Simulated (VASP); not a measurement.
The system is Sr2SnO4.

```
CELL_PARAMETERS angstrom
-2.01850 2.01850 6.26500
2.01850 -2.01850 6.26500
2.01850 2.01850 -6.26500
ATOMIC_POSITIONS crystal
Sn 0.00000 0.00000 0.00000
Sr 0.64700 0.64700 0.00000
Sr 0.35300 0.35300 0.00000
O 0.50000 0.00000 0.50000
O 0.00000 0.50000 0.50000
O 0.84700 0.84700 0.00000
O 0.15300 0.15300 0.00000
```

| Property | Result |
| --- | --- |
| Program | VASP 6.6.1 |
| Task | single point |
| Functional | PBE |
| Potentials or basis | VASP PAW PBE potentials, release 64 (Sn_d, Sr_sv, O) |
| Cutoff | 520 eV |
| k mesh | 9 × 9 × 9 |
| Occupations | fermi-dirac, width 0.05 eV |
| Spin | no spin polarisation |

On this cell: pressure 11.7 GPa; largest force 3.859 eV/Å; band gap on the k mesh 3.37 eV, indirect (least direct gap 3.94 eV).

The same run follows on a disturbed copy (atoms moved at random, drawn with an rms of 0.05 Å):

```
Sn Sr O
1.0
    -2.01850    2.01850    6.26500
     2.01850   -2.01850    6.26500
     2.01850    2.01850   -6.26500
Sn Sr O
1 2 4
Direct
  0.01250 0.99288 0.99917
  0.63660 0.63098 0.97896
  0.34800 0.37196 0.00954
  0.49701 0.00382 0.50846
  0.98881 0.49516 0.48326
  0.84790 0.83902 0.99758
  0.15325 0.15025 0.99700
```

What changes?

The energy moves by -0.5 meV/atom; pressure 11.6 GPa; largest force 4.410 eV/Å; band gap on the k mesh 3.35 eV, indirect (least direct gap 3.78 eV).

Forces on the atoms (eV/Å):
```
Sn   0.579 -0.974 -2.419
Sr   0.099  0.164  0.265
Sr  -0.297  0.128 -0.117
O   -0.115  0.551  0.244
O   -0.212  0.117  0.076
O   -0.101  0.002 -2.460
O    0.047  0.011  4.410
```

Stress tensor (GPa, compression positive):
```
 8.51  0.07  0.47
 0.07  8.53 -0.08
 0.47 -0.08 17.62
```

Caveats: spin-orbit coupling is left out, which moves the levels of the heavy elements; an odd mesh through Γ misses points on the zone boundary, where band edges often lie; forces of over 1 eV/Å show positions far from the minimum, so gaps and moduli don't describe the material at rest (some runs).

Time and hardware: of two timed runs behind this (PBE single point; inputs of 7 atoms), the shorter took 24 min of wall time and the longer 55 min, on one MPI rank of AMD EPYC 7R43 (Zen 3) or Intel Xeon Platinum 8488C (Sapphire Rapids). Launch command: `mpirun -np 1 vasp_std > vasp.out`. The hosts were shared, so the times are rough.
